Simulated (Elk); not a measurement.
# Fe: near-edge spectrum at the Fe L3 edge

```
Fe
1.0
    -1.43152    1.43152    1.43152
     1.43152   -1.43152    1.43152
     1.43152    1.43152   -1.43152
Fe
1
Cartesian
  0.0000 0.0000 0.0000
```

Structure from Materials Project entry mp-13 (possibly hypothetical), not relaxed further.

Runs of this kind can end on a higher state of the open shell or of the magnetic order, so this needn't be the ground state of the method.

These are results of Elk 11.2.3 with local patches, DFT, PBE, all-electron APW+lo, Dirac cores, scalar-relativistic bands with second-variational spin-orbit coupling, not measurements.

Settings: a Γ-centred 14×14×14 k mesh, Fermi–Dirac smearing of 0.272 eV, R·Kmax = 8 on the mean sphere radius, lmax = 10, spin-polarised from start moments Fe up, magnetisation along z, ending with a spin moment of 2.16 μB in the cell; no run of a second program bears this one out, and levels, gaps and moments can depend on Elk's basis and start; second-variational spin–orbit splittings of p shells run somewhat low.

The Fe 2p shell is put among the bands by a local orbital, and Im ε is summed over dipole transitions between independent particles: no core hole and no many-body shifts, Lorentzian width 0.27 eV, then smoothed by a Gaussian of σ = 0.45 eV. The mean is that of the xx, yy and zz components. Energies count from the threshold (the core level to the lowest empty state), 687 eV on the Kohn–Sham scale; measured edges lie higher. Transitions from the deeper spin–orbit partner start 12.7 eV higher and lie outside the range shown. Heights depend on the basis, and the smearing of the occupations adds weight just under the threshold. Peak positions grow less certain, by 1 to 2 eV, past some 12 eV over an onset, and fine ripples come from the finite k mesh.

Problem. Where do the distinct peaks (prominence of 5 units or more within the range shown) of the orientation-averaged spectrum lie (height, with the largest as 100)?

Solution. 1.8 eV (100).

Problem. Tabulate the spectrum, scaled to 100 at the maximum of the mean.

Solution. 
| E − threshold (eV) | mean | E ∥ x | E ∥ y | E ∥ z |
| --- | --- | --- | --- | --- |
| -1.4 | 5 | 5 | 5 | 5 |
| -0.5 | 14 | 14 | 14 | 14 |
| 0.3 | 38 | 38 | 38 | 37 |
| 1.1 | 80 | 81 | 81 | 78 |
| 1.9 | 98 | 96 | 96 | 101 |
| 2.8 | 55 | 54 | 54 | 56 |
| 3.6 | 26 | 26 | 26 | 26 |
| 4.4 | 17 | 17 | 17 | 17 |
| 5.2 | 12 | 12 | 12 | 12 |
| 6.1 | 9 | 9 | 9 | 9 |
| 6.9 | 8 | 8 | 8 | 8 |
| 7.7 | 10 | 10 | 10 | 10 |
| 8.6 | 15 | 15 | 15 | 15 |
| 9.4 | 15 | 15 | 15 | 15 |
| 10.2 | 14 | 14 | 14 | 14 |
| 11.0 | 14 | 14 | 14 | 14 |

Time and hardware: the Elk run behind this took 10 min of wall time on one thread (processor not recorded). Command: `OMP_NUM_THREADS=1 elk`.
